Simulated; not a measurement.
# HfRu: frozen-core PAW against all-electron methods

```
Hf Ru
1.0
     3.22513    0.00000    0.00000
     0.00000    3.22513    0.00000
     0.00000    0.00000    3.22513
Hf Ru
1 1
Direct
  0.00000 0.00000 0.00000
  0.50000 0.50000 0.50000
```

Atom numbers follow the list: Hf1, Ru2.

The cell is the one relaxed in the Materials Project (mp-2802), not relaxed further here; entries there can be hypothetical.

No spin–orbit coupling, which matters for the heavy atoms here.

All numbers are computed: DFT, LDA, PAW with the program's default frozen-core files, scalar-relativistic; DFT, LDA, all-electron PAW with datasets made for the crystal, scalar-relativistic; DFT, LDA, all-electron LAPW, scalar-relativistic.

For PAW: a Γ-centred 10×10×10 k mesh, Fermi–Dirac smearing of 0.05 eV, cutoff 420 eV, no spin polarisation; the PAW files were made with PBE, and the program remakes their frozen cores for this functional. The crystal-made all-electron datasets (AE datasets) take a cutoff of 400 eV at this cell. LAPW targets a basis error of 1 meV/atom. The runs share mesh, smearing and spin set-up. Plane-wave (PAW) pressures include the program's estimate of the Pulay term.

Stress and pressure are positive in compression.

Levels count from the Fermi level.

```json
{"quantity": "pressure (GPa)", "PAW": "-8.56", "AE datasets": "-8.50", "LAPW": "-8.50"}
{"quantity": "highest filled level at X (eV)", "PAW": "-0.889", "AE datasets": "-0.888", "LAPW": "-0.888"}
{"quantity": "lowest empty level at X (eV)", "PAW": "1.149", "AE datasets": "1.151", "LAPW": "1.151"}
{"quantity": "highest filled level at Γ (eV)", "PAW": "-1.654", "AE datasets": "-1.655", "LAPW": "-1.655"}
{"quantity": "lowest empty level at Γ (eV)", "PAW": "2.056", "AE datasets": "2.058", "LAPW": "2.058"}
{"quantity": "highest filled level at M (eV)", "PAW": "-0.014", "AE datasets": "-0.013", "LAPW": "-0.013"}
{"quantity": "lowest empty level at M (eV)", "PAW": "0.689", "AE datasets": "0.690", "LAPW": "0.690"}
```

PAW's pressure differs from the LAPW value by -0.06 GPa.

Timing: 3 timed runs behind this (inputs of 2 atoms) needed 25 to 61 s of wall time each, on one thread (processor not recorded). The program was a development build.
